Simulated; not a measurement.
A plane-wave DFT run (scalar-relativistic PAW potentials unless the input names others): input and command.

```yaml
crystal:
  lattice:
    - [0.0, 0.0, -6.38084243]
    - [-1.0e-10, 6.7335595621, 0.0]
    - [5.8314336387, -3.366779781, 0.0]
  atoms:
    - { symbol: Fe, position: [0.9988619468, 0.3333333333, 0.0], spin: 4.0 }
    - { symbol: Al, position: [1.0062084837, 0.6666666667, 0.6666666667] }
    - { symbol: Al, position: [1.0062084837, 0.0, 0.3333333333] }
    - { symbol: Al, position: [0.4957503031, 0.3333333333, 0.3307318143] }
    - { symbol: Al, position: [0.4957503031, 0.6640651476, 1.0] }
    - { symbol: Al, position: [0.4957503031, 0.002601519, 0.6692681857] }
    - { symbol: P, position: [0.6298173049, 0.3333333333, 0.0] }
    - { symbol: P, position: [0.6267721855, 0.6666666667, 0.6666666667] }
    - { symbol: P, position: [0.6267721855, 0.0, 0.3333333333] }
    - { symbol: P, position: [0.1227028334, 0.3333333333, 0.3280277543] }
    - { symbol: P, position: [0.1227028334, 0.6613610876, 1.0] }
    - { symbol: P, position: [0.1227028334, 0.0053055791, 0.6719722457] }
  host:
    lattice:
      - [3.8876224258, 0.0, 0.0]
      - [-1.9438112129, 3.366779781, 0.0]
      - [0.0, 0.0, 6.38084243]
    atoms:
      - { symbol: Al, position: [0.3333333333, 0.6666666667, 4.68389e-05] }
      - { symbol: Al, position: [0.6666666667, 0.3333333333, 0.5000468389] }
      - { symbol: P, position: [0.3333333333, 0.6666666667, 0.3749531611] }
      - { symbol: P, position: [0.6666666667, 0.3333333333, 0.8749531611] }
  symmetry: { detect: false }
total_charge: -1
basis:
  ecutwfc: 420
  xc_grid: 2
kpoints:
  mp_grid: { grid: [2, 3, 3], shift: [0.5, 0.0, 0.0] }
hamiltonian:
  xc: pbe
scf:
  occupations: { method: gaussian, width: 0.01 }
output:
  forces: true
  eigenvalues: true
magnetization:
  spin_polarized: true
```

```bash
dft run input.yaml --threads 4 --pin off --max-ram 8192MiB --backend cpu --events-out ev --progress --plain --runs-dir out
```

Abridged log:
```
Basis set: ecut = 420 eV, 4929 PW (Γ), exchange–correlation on 90×96×96 points (8 copies of the dense FFT grid, shifted against one another)
Bands: 45, of which v1, the nominal top of the filled ones, is band 31 counted from 1 (30 counted from 0)
Symmetry: 1 space group operations
k-points: 9 of 18 (time reversal used)
SCF iter   1: F=—  HF=-11705.551493 eV  |F-HF|=—  |Δ(HF+E_count)|=         —  Δρ=5.60e-2 (↑5.60e-2 ↓3.89e-2) dr2=2.49e1  dr2_m=2.38e-1  M=4.000 μB ∫|m|=4.242 μB  β_m=0.30  ethr=3.10e-3  ⟨swp⟩=10.0  Hψ=4744  notcnv=0  defer=7
Mixer restart at iter 1: flushing history
spin=Collinear: Resta preconditioning applied to the charge; magnetization (m = ρ↑ − ρ↓) channel mixes plain (no charge-response kernel on spin).
SCF iter   2: F=—  HF=-11701.219243 eV  |F-HF|=—  |Δ(HF+E_count)|=    4.33e0  Δρ=1.80e-2 (↑1.65e-2 ↓1.80e-2) dr2=2.98e0  dr2_m=6.91e-2  M=4.000 μB ∫|m|=4.023 μB  β_m=0.32  ethr=3.10e-3  ⟨swp⟩=4.5  Hψ=2067  notcnv=0  defer=146
SCF iter   3: F=—  HF=-11701.051898 eV  |F-HF|=—  |Δ(HF+E_count)|=   1.67e-1  Δρ=1.35e-2 (↑1.21e-2 ↓1.35e-2) dr2=1.42e0  dr2_m=8.04e-2  M=4.000 μB ∫|m|=4.023 μB  β_m=0.61  ethr=3.10e-3  ⟨swp⟩=2.1  Hψ=1233  notcnv=0  defer=148
SCF iter   4: F=—  HF=-11701.330151 eV  |F-HF|=—  |Δ(HF+E_count)|=   2.78e-1  Δρ=8.70e-3 (↑2.27e-3 ↓8.70e-3) dr2=2.89e-1  dr2_m=4.81e-2  M=4.000 μB ∫|m|=4.022 μB  β_m=0.81  ethr=2.30e-3  ⟨swp⟩=2.8  Hψ=1382  notcnv=0  defer=148
SCF iter   5: F=—  HF=-11701.376763 eV  |F-HF|=—  |Δ(HF+E_count)|=   4.66e-2  Δρ=3.51e-3 (↑1.78e-3 ↓3.51e-3) dr2=6.11e-2  dr2_m=2.34e-3  M=4.000 μB ∫|m|=4.034 μB  β_m=0.76  ethr=4.65e-4  ⟨swp⟩=4.1  Hψ=1700  notcnv=0  defer=148
SCF iter   6: F=—  HF=-11701.382616 eV  |F-HF|=—  |Δ(HF+E_count)|=   5.85e-3  Δρ=1.32e-3 (↑7.16e-4 ↓1.32e-3) dr2=9.45e-3  dr2_m=2.82e-4  M=4.000 μB ∫|m|=4.033 μB  β_m=0.88  ethr=9.86e-5  ⟨swp⟩=2.7  Hψ=1184  notcnv=0  defer=145
SCF iter   7: F=—  HF=-11701.384360 eV  |F-HF|=—  |Δ(HF+E_count)|=   1.74e-3  Δρ=9.46e-5 (↑9.46e-5 ↓8.45e-5) dr2=5.91e-5  dr2_m=7.08e-6  M=4.000 μB ∫|m|=4.032 μB  β_m=0.94  ethr=1.52e-5  ⟨swp⟩=3.1  Hψ=1515  notcnv=0  defer=145
SCF iter   8: F=—  HF=-11701.384472 eV  |F-HF|=—  |Δ(HF+E_count)|=   1.12e-4  Δρ=1.97e-5 (↑1.56e-5 ↓1.97e-5) dr2=4.15e-6  dr2_m=1.10e-7  M=4.000 μB ∫|m|=4.032 μB  β_m=0.95  ethr=9.53e-8  ⟨swp⟩=2.8  Hψ=1497  notcnv=0  defer=145
   ...
SCF iter  29: F=-11701.384794 eV  HF=-11701.384792 eV  |F-HF|=2.86e-6  |Δ(HF+E_count)|=   3.19e-5  Δρ=6.03e-5 (↑8.89e-6 ↓6.03e-5) dr2=1.96e-6  dr2_m=2.50e-6  M=4.000 μB ∫|m|=4.032 μB  β_m=0.46  ethr=1.01e-10  ⟨swp⟩=5.1  Hψ=2483  notcnv=0  defer=145
SCF iter  30: F=-11701.384830 eV  HF=-11701.384823 eV  |F-HF|=7.07e-6  |Δ(HF+E_count)|=   3.14e-5  Δρ=9.52e-5 (↑9.75e-6 ↓9.52e-5) dr2=5.07e-6  dr2_m=5.86e-6  M=4.000 μB ∫|m|=4.032 μB  β_m=0.99  ethr=1.01e-10  ⟨swp⟩=5.3  Hψ=2639  notcnv=0  defer=145
SCF iter  31: F=-11701.384821 eV  HF=-11701.384805 eV  |F-HF|=1.57e-5  |Δ(HF+E_count)|=   1.77e-5  Δρ=1.56e-4 (↑1.41e-5 ↓1.56e-4) dr2=1.76e-5  dr2_m=1.34e-5  M=4.000 μB ∫|m|=4.032 μB  ethr=1.01e-10  ⟨swp⟩=11.6  Hψ=6436  notcnv=0
Mixer restart at iter 31: flushing history
iteration 31: the SCF's residuals had fallen too slowly under its mixing. It goes on by minimising its free energy, and can end on another state than longer mixing would; under `scf.algorithm: density_mixing` no SCF does so, but by `scf.convergence.dm_fallback`
SCF iter  32: F=—  HF=-11701.384875 eV  |F-HF|=—  |Δ(HF+E_count)|=   6.96e-5  Δρ=4.76e-5 (↑4.76e-5 ↓3.15e-5) dr2=6.44e-6  dr2_m=2.29e-7  M=4.000 μB ∫|m|=4.032 μB  ethr=1.01e-10  ⟨swp⟩=6.2  Hψ=6662  notcnv=0
SCF iter  33: F=—  HF=-11701.384883 eV  |F-HF|=—  |Δ(HF+E_count)|=   8.07e-6  Δρ=1.35e-5 (↑3.73e-6 ↓1.35e-5) dr2=2.38e-7  dr2_m=1.10e-7  M=4.000 μB ∫|m|=4.032 μB  ethr=1.01e-10  ⟨swp⟩=3.7  Hψ=3720  notcnv=0
SCF iter  34: F=—  HF=-11701.384883 eV  |F-HF|=—  |Δ(HF+E_count)|=   3.14e-7  Δρ=6.16e-6 (↑1.44e-6 ↓6.16e-6) dr2=4.41e-8  dr2_m=2.74e-8  M=4.000 μB ∫|m|=4.032 μB  ethr=1.01e-10  ⟨swp⟩=4.0  Hψ=3525  notcnv=0
SCF iter  35: F=-11701.384883 eV  HF=-11701.384883 eV  |F-HF|=1.26e-8  |Δ(HF+E_count)|=   1.19e-7  Δρ=2.43e-6 (↑9.56e-7 ↓2.43e-6) dr2=1.82e-8  dr2_m=2.88e-9  M=4.000 μB ∫|m|=4.032 μB  ethr=7.11e-11  ⟨swp⟩=3.3  Hψ=2979  notcnv=0
SCF iter  36: F=-11701.384883 eV  HF=-11701.384883 eV  |F-HF|=1.26e-8  |Δ(HF+E_count)|=  1.82e-12  Δρ=2.43e-6 (↑9.57e-7 ↓2.43e-6) dr2=1.82e-8  dr2_m=2.88e-9  M=4.000 μB ∫|m|=4.032 μB  ethr=2.94e-11  ⟨swp⟩=2.5  Hψ=3093  notcnv=0
SCF 1 converged in 36 iterations: F = -11701.384883 eV  dr2 = 1.82e-8
at 16 of the mixer's solves, the last at iteration 30, it left a direction of its history that read negative out of its fit and stepped the other way along it
SCF converged after 36 iterations
Magnetization: 4.0000 μB (33.0000 up, 29.0000 down)
Absolute magnetization: 4.0340 μB (∫|ρ↑−ρ↓|, with the PAW one-centre terms)
Spin contamination: 0.0477 ħ² per cell (⟨S²⟩ above its minimum at these occupations)
Per-site moments (μB) at R_I (Å): [(2.91399163, 0.96767992), (0.02126245, 0.98239754), (0.02126160, 0.98239754), (0.01264995, 0.98192603), (0.01376187, 0.98192603), (0.01263875, 0.98192603), (0.04041370, 0.97136148), (0.01049317, 0.99141186), (0.01049337, 0.99141186), (0.05623943, 0.96767992), (0.05693637, 0.96767992), (0.05623204, 0.96767992)]
Free energy (F): -11701.384883 eV
Harris-Foulkes:  -11701.384883 eV  (|F-HF|=1.26e-8)
Internal energy: -11701.384112 eV  (E = F + TS)
E sigma→0 (E₀):  -11701.384498 eV
Entropy (-TS):   -0.000771 eV (-0.064 meV/atom)
Fermi energy:    6.105571 eV
--- Forces (eV/Å), atoms counted from 1 ---
  atom   1  Fe     0.00005973     0.00141567     0.00193888
  atom   2  Al     0.00129830     0.00749209     0.00021901
  atom   3  Al    -0.00117124     0.00749624     0.00022061
  atom   4  Al     0.00508683     0.00652706    -0.00608461
  atom   5  Al     0.00010628    -0.00783767    -0.01354054
  atom   6  Al    -0.00514216     0.00636614    -0.00602954
  atom   7  P      0.00002805     0.00341492     0.01953999
  atom   8  P     -0.00007921    -0.00286315    -0.00111216
  atom   9  P      0.00003439    -0.00298092    -0.00110907
  atom  10  P      0.01572534    -0.02293445    -0.00657877
  atom  11  P     -0.00014685     0.02668511     0.01940721
  atom  12  P     -0.01579129    -0.02279581    -0.00685691
```

Apart from outputs, empty bands and the relaxation, which only the reference makes, the input differs from a reference run on usual settings in crystal.symmetry: not typed → {"detect": false}. The reference, at the same geometry, ended its own course with largest force 0.025 eV/Å, no gap on the mesh. This run converged in 36 SCF iterations with an energy at zero smearing 0.05 meV/atom below the reference's, largest force 0.033 eV/Å, no gap on the mesh.

It took 30 s on 4 threads of INTEL(R) XEON(R) PLATINUM 8581C CPU @ 2.30GHz (Emerald Rapids), with other jobs on the host, peak memory 0.95 GiB.